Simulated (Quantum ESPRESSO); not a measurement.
CaC2 in Quantum ESPRESSO: the effect of functional

Crystal: CaC2.

```xyz
3
Lattice="-1.9343 1.9343 3.2021 1.9343 -1.9343 3.2021 1.9343 1.9343 -3.2021" Properties=species:S:1:pos:R:3 pbc="T T T"
Ca    0.0000    0.0000    0.0000
C     0.0000    0.0000    2.5752
C     0.0000    0.0000    3.8290
```

The cell comes from a database or a generator and needn't be the stable form of this composition.

Alike in all runs:

| Quantity | Value |
| --- | --- |
| Program | Quantum ESPRESSO 7.5 |
| Task | dielectric tensor |
| Cutoff | 612 eV |
| Density cutoff | 4898 eV |
| k mesh | 8 × 8 × 8, shifted |
| Occupations | fermi-dirac, width 0.05 eV |
| Spin | no spin polarisation |

```csv
functional,potentials or basis,pressure (GPa),largest force (eV/Å),dielectric constant (mean)
LDA,GBRV 1.5 LDA,-4.3,0.25,4.06
PBEsol,GBRV 1.5 PBEsol,-1.1,0.86,4.03
WC,GBRV 1.5 PBE,?,?,?
BLYP,GBRV 1.5 PBE,2.7,0.23,3.87
AM05,GBRV 1.5 PBE,0.2,1.13,4.01
```

What does the run with functional WC give?

Pressure -0.8 GPa; largest force 0.94 eV/Å; dielectric constant 4.03 mean.

Caveats: the potentials were made for another functional, which shifts forces and pressure (some runs); the cell is more than 3 GPa from zero pressure, which shifts response properties (some runs).

Runs at the PBE level aren't shown here.

Cost: 5 timed runs behind this (inputs of 3 atoms) took 10 to 11 min of wall time each (median 10 min), on one thread of Intel Xeon at 2.5 GHz (Skylake/Cascade Lake). The hosts were shared with other jobs.
